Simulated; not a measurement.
Input and command of a calculation (plane waves; scalar-relativistic PAW potentials unless the input names others):

```yaml
crystal:
  lattice:
    - [2.8207564398, 0.0, 0.0]
    - [0.0, 2.8207564398, 0.0]
    - [0.0, 0.0, 2.9654106162]
  atoms:
    - { symbol: Al, position: [0.0, 0.0, 0.0] }
    - { symbol: Ni, position: [0.5, 0.5, 0.5] }
basis:
  ecutwfc: 420
kpoints:
  mp_grid: { grid: [20, 20, 20] }
hamiltonian:
  xc: pbe
  hubbard: { sites: [{ species: Ni, l: f, u_eff: 30.0 }] }
scf:
  occupations: { method: gaussian, width: 0.15 }
  max_iter: 80
output:
  forces: true
  eigenvalues: true
  stress: true
```

```bash
dft run input.yaml --threads 2 --pin off --max-ram 5120MiB --backend cpu --events-out ev --progress --plain --runs-dir out
```

What is wrong with this input?

The program refuses it, because of a U on a shell that isn't there (hamiltonian.hubbard: not typed → {"sites": [{"species": "Ni", "l": "f", "u_eff": 30.0}]}). Without that key it is accepted.

Abridged log:
```
Error: inconsistent input (hamiltonian.hubbard.sites[].l, hamiltonian.hubbard.sites[].shell): the file of Ni doesn't list 4f, and it can't be added: PBE doesn't bind the shell 4f of the free atom, whose level lies at +1.11 eV. Type an atom or ion with it (hamiltonian.pseudopotentials.projection_atoms), take another file or name another shell
```